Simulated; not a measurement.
# SrZn2As2: pressure against volume

SrZn2As2, P-3m1, a = 4.215 Å, c = 7.269 Å. The structure is a Materials Project entry; whether it is the stable form wasn't checked. The program: r2SCAN, PAW, 500 eV, Γ-centred 6×6×4 mesh on 5 atoms, Gaussian smearing 0.02 eV; no spin polarisation. Shape and atoms are relaxed at each volume; pressure is positive in compression.

```
V (Å³/atom) P (GPa)
     19.680    10.38
     20.351     7.13
     21.022     4.36
     21.693     2.01
     22.364     0.00
     23.035    -1.70
     23.706        ?
     24.600    -4.76
```

Problem. Take V0 = 22.364 Å³/atom, fit the third-order Birch–Murnaghan form to the other rows, and predict the missing pressure.

Solution. With the Eulerian strain f = ½[(V0/V)^(2/3) − 1] and y = P/[3f(1 + 2f)^(5/2)], the form is the line y = B0 + 1.5 B0 (B0′ − 4) f. Rows (f, y): 0.04449, 62.8; 0.03245, 62.6; 0.02106, 62.2; 0.01026, 62.1; -0.00976, 61.0; -0.03078, 60.4. Means f = 0.01129, y = 61.850; Σ(Δf)² = 0.003859, ΣΔfΔy = 0.1295; the slope is their ratio. y = 61.47 + 33.54 f GPa, so B0 = 61.5 GPa and B0′ = 4 + 2 × (33.54)/(3 × 61.47) = 4.36. At V = 23.706, f = -0.01905, y = 60.83 and P = -3.15 GPa. The run gave -3.16 GPa, so the fit is 0.01 GPa too high, within twice the rms miss on the fitted rows (0.009 GPa).

Cost: 8 runs of about 2.6 core-minutes in all, on AMD EPYC 9R45 (Zen 5) (shared hosts).